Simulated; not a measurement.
How much do the gradients of GeS2 depend on the method?

Cell: a structure deposited in the COD, its atoms then relaxed with PBE in this cell.

Space group Fdd2 (No. 43); a = 11.6600, b = 22.3400, c = 6.8600 Å.

| site | Wyckoff | site symmetry | x | y | z |
| --- | --- | --- | --- | --- | --- |
| Ge1 | 8a | ..2 | 0.0000 | 0.0000 | 0.9940 |
| Ge3 | 16b | 1 | 0.6230 | 0.8611 | 0.5126 |
| S7 | 16b | 1 | 0.5470 | 0.4246 | 0.7935 |
| S11 | 16b | 1 | 0.6629 | 0.5186 | 0.1576 |
| S15 | 16b | 1 | 0.5586 | 0.3718 | 0.3173 |

One atom of each set is listed; the run and its k-mesh use a cell of 18 atoms with edges of 11.68, 6.76, 12.60 Å.

First run. Method: Kohn–Sham DFT, PBE, plane waves and PAW, scalar-relativistic, 420 eV cutoff, Γ-centred 6×6×6 k-points, Fermi–Dirac smearing 0.02 eV.

```tsv
site	V_zz (10²¹ V/m²)	η
Ge1	-2.23	0.04
Ge3	-1.51	0.24
S7	-18.94	0.41
S11	-20.2	0.42
S15	-19.29	0.36
```

Second run. The same atoms and settings, except that the functional is LDA.

Q: What does the second run give?

A: 

| site | V_zz | η | change of V_zz |
| --- | --- | --- | --- |
| Ge1 | -2.21 | 0.03 | +0.02 |
| Ge3 | -1.51 | 0.28 | 0.00 |
| S7 | -18.83 | 0.40 | +0.11 |
| S11 | -20.2 | 0.42 | +0.05 |
| S15 | -19.22 | 0.36 | +0.07 |

The largest change of V_zz is on S7, from -18.94 to -18.83. In per cent, |V_zz| changes by -1 to 0 on Ge, -1 to 0 on S (all sites that start above 0.5).

The database positions were far from equilibrium, so the relaxed structure may not be the compound's real one.
For the second run: The largest force is 0.3 eV/Å, so the atoms aren't at the calculated equilibrium and relaxing them would move these values.

Run times: of two timed runs behind this (inputs of 18 atoms), the shorter took 51 s of wall time and the longer 3.2 min, on 4 threads of Intel Xeon Platinum 8488C (Sapphire Rapids). Launch command: `dft run input.yaml --threads 4 --pin off --max-ram 8192MiB --backend cpu --events-out ev --progress --plain --runs-dir out`. The hosts were shared with other jobs. The program was a development build.
